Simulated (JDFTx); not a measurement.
# WO3 under changes of volume

One of the cells (13.785 Å³/atom); the others are scaled copies at fixed shape and fractional positions:

```
W O
1.0
     3.80620    0.00000    0.00000
     0.00000    3.80620    0.00000
     0.00000    0.00000    3.80620
W O
1 3
Cartesian
  0.0000 0.0000 0.0000
  1.9031 0.0000 0.0000
  0.0000 1.9031 0.0000
  0.0000 0.0000 1.9031
```

The cell comes from a database or a generator and needn't be the stable form of this composition.

```yaml
Program: JDFTx 1.7.0 (patched build)
Functional: PBEsol
Potentials_or_basis: PseudoDojo-SR-PBEsol-0.4.1-standard with smoothed tails
Cutoff: 1143 eV
Density_cutoff: 9143 eV
k_mesh: 7 × 7 × 7
Occupations: fermi-dirac, width 0.05 eV
Spin: no spin polarisation
```

| volume (Å³/atom) | energy over the lowest point (meV/atom) | pressure (GPa) | gap on the mesh (eV) |
| --- | --- | --- | --- |
| 12.958 | ? | ? | ? |
| 13.234 | 10.49 | 8.5 | 0.71 |
| 13.510 | 0.67 | 2.9 | 0.68 |
| 13.785 | 0.00 | -2.2 | 0.66 |
| 14.061 | 7.54 | -6.7 | 0.63 |
| 14.337 | 22.43 | -10.7 | 0.60 |
| 14.612 | 43.89 | -14.3 | 0.57 |

**Question.** What does the run at 12.958 Å³/atom give?

**Answer.** Energy over the lowest point 30.56 meV/atom; pressure 14.8 GPa; gap on the mesh 0.74 eV.

Worked out: A Birch-Murnaghan fit of order 3 (a polynomial in V^(-2/3)) to the other rows has its minimum at 13.67 Å³/atom with B0 = V·E''(V) = 247 GPa and B' = 4.4. It gives 30.51 meV/atom at 12.958 Å³/atom, against the run's 30.56, and -dE/dV = 14.8 GPa, against 14.8. A straight line through the other rows of the gap, of slope -1.4 eV per unit of ln V, extrapolates to 0.74 eV, against the run's 0.74.

Energies are extrapolated to zero smearing.

Caveats: spin-orbit coupling is left out, which moves the levels of the heavy elements; an odd mesh through Γ misses points on the zone boundary, where band edges often lie.

Time and hardware: 7 timed runs behind this (PBEsol equation of state; inputs of 4 atoms) took 2 to 2.7 min of wall time each (median 2.3 min), on one thread of AMD EPYC 7R43 (Zen 3). Launch command: `jdftx -c 1 -i WO3.in -o WO3.out`. The hosts were shared with other jobs.
